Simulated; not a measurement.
# MgSe (P1): convergence with smearing width

Aim: find how far smearing width must go before the results for MgSe settle, at PBE. This setting moves, with any that are tied to it; all else stays.

Everything below comes from runs of the program. Logs are shortened: lines on timing, memory, paths and dates and some standing lists are left out, and cuts for length are marked.

**1. The cell of the first run**

The typed cell holds 2 atoms: a = 3.854 Å, b = 3.854 Å, c = 3.854 Å, α = 60.00°, β = 60.00°, γ = 60.00°.

The cell isn't the ideal one: atoms moved at random, drawn with an rms of 0.05 Å.

**2. With smearing width 0.3 eV**

File input.yaml:

```yaml
crystal:
  lattice:
    - [0.0, 2.7255, 2.7255]
    - [2.7255, 0.0, 2.7255]
    - [2.7255, 2.7255, 0.0]
  atoms:
    - { symbol: Se, position: [0.486907, 0.504546, 0.497568] }
    - { symbol: Mg, position: [0.003217, -0.009171, -0.008489] }
hamiltonian:
  xc: pbe
  pseudopotentials: { kind: paw }
kpoints:
  mp_grid: { grid: [6, 6, 6] }
scf:
  occupations: { method: gaussian, width: 0.3 }
output:
  forces: true
  stress: true
  eigenvalues: true
```

Potentials or basis: built-in PAW.

Started as:

```console
dft run input.yaml --threads 2 --pin off --max-ram 5632MiB --backend cpu --events-out ev --progress --plain --runs-dir out
```

It took 2.7 s on 2 threads of Arm Neoverse V2, shared host; peak memory 0.36 GiB.

Results:

```
Free energy            : -7395.3459 eV
Pressure               : 2.2 GPa
Largest force          : 0.152 eV/Å
Band gap on the k mesh : 1.82 eV, indirect (least direct gap 2.61 eV)
```

**3. With smearing width 0.2 eV**

input.yaml, as its differences from that of step 2:

```diff
@@ -14,3 +14,3 @@
 scf:
-  occupations: { method: gaussian, width: 0.3 }
+  occupations: { method: gaussian, width: 0.2 }
 output:
```

Potentials or basis: built-in PAW.

Started as:

```console
dft run input.yaml --threads 2 --pin off --max-ram 5632MiB --backend cpu --events-out ev --progress --plain --runs-dir out
```

Run time: 2.8 s. Hardware: 2 threads of Arm Neoverse V2, shared host; peak memory 0.36 GiB.

What came out:

- Free energy: -7395.3459 eV
- Pressure: 2.2 GPa
- Largest force: 0.152 eV/Å
- Band gap on the k mesh: 1.82 eV, indirect (least direct gap 2.61 eV)

**4. With smearing width 0.15 eV**

input.yaml, as its differences from that of step 3:

```diff
@@ -14,3 +14,3 @@
 scf:
-  occupations: { method: gaussian, width: 0.2 }
+  occupations: { method: gaussian, width: 0.15 }
 output:
```

Started as:

```console
dft run input.yaml --threads 2 --pin off --max-ram 5632MiB --backend cpu --events-out ev --progress --plain --runs-dir out
```

Run time: 2.9 s. Hardware: 2 threads of Arm Neoverse V2, shared host; peak memory 0.36 GiB.

What came out:

| Item | Value |
| --- | --- |
| Free energy | -7395.3459 eV |
| Pressure | 2.2 GPa |
| Largest force | 0.152 eV/Å |
| Band gap on the k mesh | 1.82 eV, indirect (least direct gap 2.61 eV) |

**5. With smearing width 0.1 eV**

input.yaml, as its differences from that of step 4:

```diff
@@ -14,3 +14,3 @@
 scf:
-  occupations: { method: gaussian, width: 0.15 }
+  occupations: { method: gaussian, width: 0.1 }
 output:
```

Started as:

```console
dft run input.yaml --threads 2 --pin off --max-ram 5632MiB --backend cpu --events-out ev --progress --plain --runs-dir out
```

Run time: 2.8 s. Hardware: 2 threads of Arm Neoverse V2, shared host; peak memory 0.36 GiB.

Results:

```
Free energy            : -7395.3459 eV
Pressure               : 2.2 GPa
Largest force          : 0.152 eV/Å
Band gap on the k mesh : 1.82 eV, indirect (least direct gap 2.61 eV)
```

**6. With smearing width 0.05 eV**

input.yaml, as its differences from that of step 5:

```diff
@@ -14,3 +14,3 @@
 scf:
-  occupations: { method: gaussian, width: 0.1 }
+  occupations: { method: gaussian, width: 0.05 }
 output:
```

Potentials or basis: built-in PAW.

Started as:

```console
dft run input.yaml --threads 2 --pin off --max-ram 5632MiB --backend cpu --events-out ev --progress --plain --runs-dir out
```

It took 2.8 s on 2 threads of Arm Neoverse V2, shared host; peak memory 0.36 GiB.

It converged, with:

```
Free energy            : -7395.3459 eV
Pressure               : 2.2 GPa
Largest force          : 0.152 eV/Å
Band gap on the k mesh : 1.82 eV, indirect (least direct gap 2.61 eV)
```

**7. With smearing width 0.025 eV**

input.yaml, as its differences from that of step 6:

```diff
@@ -14,3 +14,3 @@
 scf:
-  occupations: { method: gaussian, width: 0.05 }
+  occupations: { method: gaussian, width: 0.025 }
 output:
```

Started as:

```console
dft run input.yaml --threads 2 --pin off --max-ram 5632MiB --backend cpu --events-out ev --progress --plain --runs-dir out
```

Wall time 2.7 s (2 threads of Arm Neoverse V2, shared host); peak memory 0.36 GiB.

Results (log left out):

```yaml
Free_energy: -7395.3459 eV
Pressure: 2.2 GPa
Largest_force: 0.152 eV/Å
Band_gap_on_the_k_mesh: 1.82 eV, indirect (least direct gap 2.61 eV)
```

**8. With smearing width 0.01 eV**

input.yaml, as its differences from that of step 7:

```diff
@@ -14,3 +14,3 @@
 scf:
-  occupations: { method: gaussian, width: 0.025 }
+  occupations: { method: gaussian, width: 0.01 }
 output:
```

Started as:

```console
dft run input.yaml --threads 2 --pin off --max-ram 5632MiB --backend cpu --events-out ev --progress --plain --runs-dir out
```

Wall time 2.8 s (2 threads of Arm Neoverse V2, shared host); peak memory 0.36 GiB.

It converged, with:

- Free energy: -7395.3459 eV
- Pressure: 2.2 GPa
- Largest force: 0.152 eV/Å
- Band gap on the k mesh: 1.82 eV, indirect (least direct gap 2.61 eV)

**9. With smearing width 0.005 eV**

input.yaml, as its differences from that of step 8:

```diff
@@ -14,3 +14,3 @@
 scf:
-  occupations: { method: gaussian, width: 0.01 }
+  occupations: { method: gaussian, width: 0.005 }
 output:
```

Potentials or basis: built-in PAW.

Started as:

```console
dft run input.yaml --threads 2 --pin off --max-ram 5632MiB --backend cpu --events-out ev --progress --plain --runs-dir out
```

Log:

```text
Warning: RAYON_NUM_THREADS=2 ignored (pool sized by the plan → 2); use --threads N
Engine: dft, aarch64-unknown-linux-gnu
Pseudopotentials: kind: paw
Pseudopotential: Se, paw, valence charge 16, recommended cutoff 420 eV (normal), Se.paw
Pseudopotential: Mg, paw, valence charge 10, recommended cutoff 420 eV (normal), Mg.paw
Functional definition: PBE
  parameter kappa = 0.804
  parameter beta = 0.06672455060314922
  exchange = pbe_x(kappa = kappa, mu = beta*pi^2/3)
  correlation = pbe_c(beta = beta)
Crystal: 2 atoms, lattice volume = 40.492 Å³
Basis set: ecut = 420 eV, 749 PW (Γ), exchange–correlation on 54×54×54 points (8 copies of the dense FFT grid, shifted against one another)
Bands: 17, of which v1, the nominal top of the filled ones, is band 13 counted from 1 (12 counted from 0)
Symmetry: 1 space group operations
Space group: P1 (ITA 1), of the structure as read, at distance tolerance 3.4e-5 Å
k-points: 112 of 216 (time reversal used)
Non-local potential: Se, projectors of the file, l = 0: 2, l = 1: 2, l = 2: 3, l = 3: 1
Non-local potential: Mg, projectors of the file, l = 0: 3, l = 1: 2, l = 2: 1
PAW form: soft (Blöchl's): semilocal exchange-correlation on the pseudo side does not see the compensation charge
PAW one-centre angular grid: Se, 590 points (default); XC on 64 Gauss nodes
PAW one-centre angular grid: Mg, 110 points (default); XC on 64 Gauss nodes
Initial density: superposition of atomic densities (neutral atoms: chi_scale 0, normalization atom), corrected by the library's trained network
Initial wavefunctions: pseudopotential atomic-orbital guess
Functional: x = pbe(κ = 0.804, μ = 0.2195149727645171), c = pbe(β = 0.06672455060314922)
SCF iter   1: F=—  HF=-7395.346119 eV  |F-HF|=—  |Δ(HF+E_count)|=         —  Δρ=5.92e-4  dr2=1.26e-4  ethr=1.77e-3  ⟨swp⟩=6.0  Hψ=9229  notcnv=0
preconditioner: auto → none  [insulator: Δε(μ)=1.808 eV  Ē_g=11.272 eV  σ=0.005 eV  W_gap=1.00  n_scr=14 (ndim 8)  ℏωp=16.5 eV  f_vac=0.000  D(μ)=0.00/eV (n_scr^D=0)  ε∞_Penn≈3.1]
SCF iter   2: F=—  HF=-7395.345952 eV  |F-HF|=—  |Δ(HF+E_count)|=   1.66e-4  Δρ=5.15e-4  dr2=1.69e-4  ethr=4.83e-7  ⟨swp⟩=3.0  Hψ=5176  notcnv=0
SCF iter   3: F=—  HF=-7395.345914 eV  |F-HF|=—  |Δ(HF+E_count)|=   3.82e-5  Δρ=1.83e-4  dr2=9.81e-6  ethr=4.83e-7  ⟨swp⟩=2.0  Hψ=2792  notcnv=0
SCF iter   4: F=—  HF=-7395.345921 eV  |F-HF|=—  |Δ(HF+E_count)|=   7.45e-6  Δρ=1.06e-4  dr2=5.35e-6  ethr=3.77e-8  ⟨swp⟩=2.0  Hψ=2779  notcnv=0
SCF iter   5: F=—  HF=-7395.345920 eV  |F-HF|=—  |Δ(HF+E_count)|=   1.22e-6  Δρ=4.61e-5  dr2=1.10e-6  ethr=2.06e-8  ⟨swp⟩=1.8  Hψ=2059  notcnv=0
SCF iter   6: F=—  HF=-7395.345920 eV  |F-HF|=—  |Δ(HF+E_count)|=   3.62e-7  Δρ=1.78e-5  dr2=1.94e-7  ethr=4.24e-9  ⟨swp⟩=2.2  Hψ=2420  notcnv=0
SCF iter   7: F=-7395.345920 eV  HF=-7395.345920 eV  |F-HF|=1.03e-8  |Δ(HF+E_count)|=   8.25e-8  Δρ=4.17e-6  dr2=1.11e-8  ethr=3.85e-10  ⟨swp⟩=4.6  Hψ=6960  notcnv=0
SCF 1 converged in 7 iterations: F = -7395.345920 eV  dr2 = 1.11e-8
SCF converged after 7 iterations
Free energy (F): -7395.345920 eV
Harris-Foulkes:  -7395.345920 eV  (|F-HF|=1.03e-8)
Internal energy: -7395.345920 eV  (E = F + TS)
E sigma→0 (E₀):  -7395.345920 eV
Fermi energy:    8.680395 eV
--- Per-component energies (eV) ---
  E_band       = -700.477975
  E_kinetic    = 197.140048
  E_local      = -3823.637733  (includes V_loc(G=0)·N_el)
  E_nonlocal   = -501.540921
  E_hartree    = 1686.981393
  E_xc         = -134.875201
  E_vxc        = -137.847908  (∫ρ·V_xc dr)
  E_paw        = -2203.400253  (= ΣΔE_a)
  E_vpaw       = 191.450953  (= ΣTr[D̂ρ^β])
  E_aug_tail   = -0.000604  (compensation charges beyond the density's cutoff)
  E_ewald      = -2616.012648
  E_smearing   = -0.000000  (= −TS)
  E_closure    = -0.000000  (closes the sum)
  Σ components = -7395.345920   (vs F -7395.345920, Δ=0.00e0)
--- Forces (eV/Å), atoms counted from 1 ---
  atom   1  Se    -0.13494130     0.06871408     0.01726921
  atom   2  Mg     0.13493976    -0.06871293    -0.01726880
  max |Σ_I F_I| component: 1.54e-6 eV/Å
--- Stress (GPa, compression-positive) ---
        2.325159       0.017646       0.004442
        0.017646       2.113323      -0.002273
        0.004442      -0.002273       2.040676
  P = ⅓ Tr σ = 2.1597 GPa (21.597 kbar)
--- Band table (eV; the first three rows and the last of 112) ---
  k-point 0: bands = ["-67.5778", "-38.4275", "-38.4274", "-38.4212", "-38.4212", "-38.4211", "-34.3306", "-34.3303", "-34.3301", "-5.1780", "7.7624", "7.7680", "7.7691", "10.3745", "15.1881", "15.1891", "15.1933"]
  k-point 1: bands = ["-67.5778", "-38.4275", "-38.4275", "-38.4212", "-38.4211", "-38.4211", "-34.3311", "-34.3306", "-34.3303", "-4.9455", "5.9409", "7.5972", "7.6007", "11.6698", "14.9058", "15.3734", "15.3785"]
  k-point 2: bands = ["-67.5777", "-38.4276", "-38.4276", "-38.4211", "-38.4209", "-38.4209", "-34.3329", "-34.3307", "-34.3303", "-4.3943", "3.7547", "7.3085", "7.3121", "11.7889", "14.3376", "14.3409", "16.3630"]
  k-point 111: bands = ["-67.5777", "-38.4277", "-38.4276", "-38.4211", "-38.4208", "-38.4208", "-34.3337", "-34.3307", "-34.3304", "-4.0529", "2.8234", "7.1835", "7.1852", "11.6019", "13.8889", "13.8918", "16.4056"]
```

Run time: 2.8 s. Hardware: 2 threads of Arm Neoverse V2, shared host; peak memory 0.36 GiB.

Results:

```
Free energy            : -7395.3459 eV
Pressure               : 2.2 GPa
Largest force          : 0.152 eV/Å
Band gap on the k mesh : 1.82 eV, indirect (least direct gap 2.61 eV)
```

**10. Result**

```tsv
smearing width	energy less the tightest run, at zero smearing (meV/atom)	SCF cycles	CPU time (s)	peak memory (GiB)
0.3 eV	0.00	7	5.3	0.36
0.2 eV	0.00	7	5.4	0.36
0.15 eV	0.00	7	5.7	0.36
0.1 eV	0.00	7	5.4	0.36
0.05 eV	0.00	7	5.4	0.36
0.025 eV	0.00	7	5.3	0.36
0.01 eV	0.00	7	5.5	0.36
0.005 eV	0.00	7	5.5	0.36
```

Against the tightest run, the energy stays within 1 meV/atom from 0.3 eV on. The tightest run that finished is the yardstick and may itself not be fully converged.
